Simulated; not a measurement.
## Compressing SrAlGe

Method: DFT PBEsol, scalar-relativistic, plane waves, PAW. Settings: 420 eV cutoff, 12×12×10 k-mesh, Gaussian smearing of 0.10 eV, no spin polarisation.

The relaxed crystal:

```yaml
crystal:
  lattice:
    - [4.28784, 0.00000, 0.00000]
    - [-2.14392, 3.71338, 0.00000]
    - [0.00000, 0.00000, 4.64644]
  atoms:
    - { symbol: Sr, position: [0.00000, 0.00000, 0.00000] }
    - { symbol: Al, position: [0.66667, 0.33333, 0.50000] }
    - { symbol: Ge, position: [0.33333, 0.66667, 0.50000] }
```

Cell and atoms are relaxed at each pressure within the symmetry of the start, at zero temperature, so transitions that lower the symmetry aren't seen. The k-mesh given is that at zero pressure and may differ at others.

(1) Give the structure at 8 GPa.

Results:

(1)
```yaml
crystal:
  lattice:
    - [4.17431, 0.00000, 0.00000]
    - [-2.08716, 3.61506, 0.00000]
    - [0.00000, 0.00000, 4.31755]
  atoms:
    - { symbol: Sr, position: [0.00000, 0.00000, 0.00000] }
    - { symbol: Al, position: [0.66667, 0.33333, 0.50000] }
    - { symbol: Ge, position: [0.33333, 0.66667, 0.50000] }
```
The structure is hexagonal, space group P-6m2 (No. 187). Conventional cell: a = 4.174 Å, b = 4.174 Å, c = 4.318 Å, α = 90.00°, β = 90.00°, γ = 120.00°. Sr (site symmetry -6m2) is surrounded by 6 Al at 3.24 Å and 6 Ge at 3.24 Å. Around Al (site symmetry -6m2) lie 3 Ge at 2.41 Å. Ge (site symmetry -6m2) has 3 Al at 2.41 Å as nearest neighbours.

Run times: 7 of the runs behind this (inputs of 3 atoms) took 62 s to 3 min of wall time each (median 73 s), on one thread (processor not recorded). Among them: PBEsol cell relaxation, 73 s. The program was a development build.
